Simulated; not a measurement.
The system is Cd2SeS.

```xyz
4
Lattice="4.2977 0.0000 0.0000 -2.1488 3.7219 0.0000 0.0000 0.0000 7.0079" Properties=species:S:1:pos:R:3 pbc="T T T"
Cd    0.0000    2.4813    0.0676
Cd    0.0000    0.0000    3.4354
Se    0.0000    2.4813    4.3851
S     0.0000    0.0000    0.8576
```

The cell comes from a database or a generator and needn't be the stable form of this composition.

Base run:

- Program: an electronic-structure code
- Functional: r2SCAN
- Potentials or basis: built-in PAW
- Cutoff: 500 eV (not typed: the program's choice for these potentials)
- k mesh: 7 × 7 × 4
- Occupations: fermi-dirac, width 0.05 eV
- Spin: no spin polarisation

Its results: band gap on the k mesh 1.15 eV, direct; pressure -1.7 GPa; largest force 0.025 eV/Å.

Question: The run is repeated on the same cell with these changes: functional from r2SCAN to LDA; cutoff from 500 eV (not typed: the program's choice for these potentials) to 420 eV (not typed: the program's choice for these potentials). What comes out?

Answer: Band gap on the k mesh 0.41 eV, direct; pressure -4.8 GPa; largest force 0.023 eV/Å.

r2SCAN gives the wider gap, since meta-GGAs in the generalised Kohn-Sham scheme recover part of the derivative discontinuity.

Caveats: the PAW data sets come from PBE, with cores solved anew for the run's functional, which leaves a small shift of forces and pressure.

Wall-clock times with 4 atoms in the input: LDA band structure, 31 s on one thread of Intel Xeon at 2.3 GHz; r2SCAN band structure, 50 s on 2 threads of Arm Neoverse V1. Launch command of the longer: `dft run input.yaml --threads 2 --pin off --max-ram 5632MiB --backend cpu --events-out ev --progress --plain --runs-dir out`. Each time covers all that its run computed. The hosts were shared, and the program was a development build.
